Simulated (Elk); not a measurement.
**Sb: Fourier components of the all-electron density**

```yaml
crystal:
  lattice:
    - [3.16464, 0.00000, 0.00000]
    - [0.00000, 4.34376, 0.00000]
    - [-0.12765, 0.00000, 4.40589]
  atoms:
    - { symbol: Sb, position: [0.95665, 0.75000, 0.76353] }
    - { symbol: Sb, position: [0.04335, 0.25000, 0.23647] }
```

Atom numbers follow the list: Sb1, Sb2.

Structure from Materials Project entry mp-632286 (possibly hypothetical), not relaxed further.

No spin–orbit coupling, which matters for the heavy atoms here.

Level of theory: DFT, PBE, all-electron APW+lo, Dirac cores, scalar-relativistic bands in Elk 11.2.3 with local patches.

The runs use a Γ-centred 10×8×8 k mesh, Fermi–Dirac smearing of 0.0544 eV, R·Kmax = 8 on the mean sphere radius, lmax = 10, no spin polarisation; no run of a second program bears this one out, and levels, gaps and moments can depend on Elk's basis and start.

|F| is in electrons for the cell listed above (2 atoms), for atoms at rest (no thermal factor, no anomalous dispersion); h k l refer to that cell's reciprocal vectors, one member of each set of equal d and |F|.

```csv
h k l,count,d (Å),sin θ/λ (1/Å),F modulus (e)
0 0 1,2,4.4059,0.113,7.89
0 1 0,2,4.3438,0.115,0.00
1 0 0,2,3.1633,0.158,83.93
0 1 -1,4,3.0932,0.162,86.38
1 0 -1,2,2.6056,0.192,28.99
1 -1 0,4,2.5571,0.196,22.16
1 0 1,2,2.5351,0.197,15.30
1 -1 -1,4,2.2344,0.224,74.03
0 0 2,2,2.2029,0.227,77.52
1 1 1,4,2.1895,0.228,?
0 2 0,2,2.1719,0.230,78.29
0 1 -2,4,1.9647,0.254,12.78
0 2 1,4,1.9481,0.257,6.35
1 0 -2,2,1.8328,0.273,66.50
1 -2 0,4,1.7905,0.279,70.23
1 0 2,2,1.7837,0.280,72.43
1 1 -2,4,1.6887,0.296,30.52
1 2 -1,4,1.6683,0.300,?
1 -1 2,4,1.6500,0.303,7.24
1 2 1,4,1.6493,0.303,13.19
2 0 0,2,1.5817,0.316,59.38
0 2 -2,4,1.5466,0.323,?
2 0 -1,2,1.5025,0.333,39.89
2 1 0,4,1.4862,0.336,34.91
2 0 1,2,1.4751,0.339,29.77
0 0 3,2,1.4686,0.340,16.88
0 3 0,2,1.4479,0.345,0.00
2 1 -1,4,1.4200,0.352,53.21
1 -2 -2,4,1.4007,0.357,59.11
2 -1 1,4,1.3968,0.358,58.52
```

(1) Fill in the row 1 2 -1.

(2) Fill in the row 0 2 -2.

(3) Fill in the row 1 1 1.

(4) What is F(000)?

## Answers

(1) |F| = 24.80 e.

(2) |F| = 67.73 e.

(3) |F| = 77.12 e.

(4) The number of electrons in the cell, 102.

Cost: the Elk run behind this (2 atoms in its input) took 3.9 min (wall time) on one thread (processor not recorded). Launch command: `OMP_NUM_THREADS=1 elk`.
